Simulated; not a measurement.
# InBiO3: ¹⁷O NMR of the central transition

Cell: a computed structure from the Materials Project (it need not be an observed phase).

```cif
data_InBiO3
_symmetry_space_group_name_H-M 'Pnma'
_symmetry_Int_Tables_number 62
_cell_length_a 6.0956
_cell_length_b 8.2036
_cell_length_c 5.6784
_cell_angle_alpha 90.000
_cell_angle_beta 90.000
_cell_angle_gamma 90.000
loop_
_atom_site_label
_atom_site_type_symbol
_atom_site_symmetry_multiplicity
_atom_site_Wyckoff_symbol
_atom_site_fract_x
_atom_site_fract_y
_atom_site_fract_z
In In 4 b 0.0000 0.5000 0.5000
Bi Bi 4 c 0.9548 0.2500 0.0121
O9 O 4 c 0.9504 0.7500 0.3668
O11 O 8 d 0.1840 0.0584 0.1721
```

One atom of each set is listed.

Computed with an electronic-structure code: DFT, r2SCAN, plane waves and PAW, scalar-relativistic, 500 eV cutoff, Γ-centred 4×3×4 k-points, Fermi–Dirac smearing 0.02 eV.

¹⁷O has I = 5/2 and Q = -25.58 mb (Pyykkö 2018); at 35.2 T its Larmor frequency is ν₀ = 203.3 MHz. Only the quadrupole interaction is simulated: positions count from each site's isotropic chemical shift, and J coupling is left out, as are shift anisotropy and dipolar coupling, which fast spinning averages.

**Question.** Give C_Q, η, the quadrupolar product P_Q = |C_Q|(1 + η²/3)^½, the second-order isotropic shift and the breadth of the pattern (fast magic-angle spinning) for each O site.

**Answer.** 

```csv
site,first shell,C_Q (MHz),η,P_Q (MHz),δ_QIS (ppm),breadth (kHz)
O9,"2 In at 2.21 Å, 2 Bi at 2.23–2.60 Å",3.57,0.17,3.59,-1.87,0.854
O11,"2 In at 2.21–2.23 Å, 1 Bi at 2.29 Å; also 2 Bi at 2.87–2.90 Å",3.01,0.68,3.23,-1.51,0.709
```

δ_QIS = −(ν_Q²/30ν₀²)[I(I+1) − 3/4](1 + η²/3) × 10⁶ ppm with ν_Q = 3|C_Q|/[2I(2I−1)]; it falls as 1/B₀² in ppm, and the breadth as 1/B₀ in kHz.

At O11 V_zz stands upright on the plane through its three neighbours (within 1°).

At this cell the r2SCAN pressure is -5 GPa, so with r2SCAN the cell would shrink if it were relaxed. The entry's cell may itself be off. The largest force is 0.4 eV/Å, so the atoms aren't at the calculated equilibrium and relaxing them would move these values. Without spin–orbit coupling the gradients at and beside Bi can be off by some per cent, at some sites by more.

Cost: the run behind this (20 atoms in its input) took 2.3 min of wall time on one thread of Arm Neoverse V1. Command: `dft run input.yaml --threads 1 --pin off --max-ram 2560MiB --backend cpu --events-out ev --progress --plain --runs-dir out`. The host was shared, so the time is rough. The program was a development build.
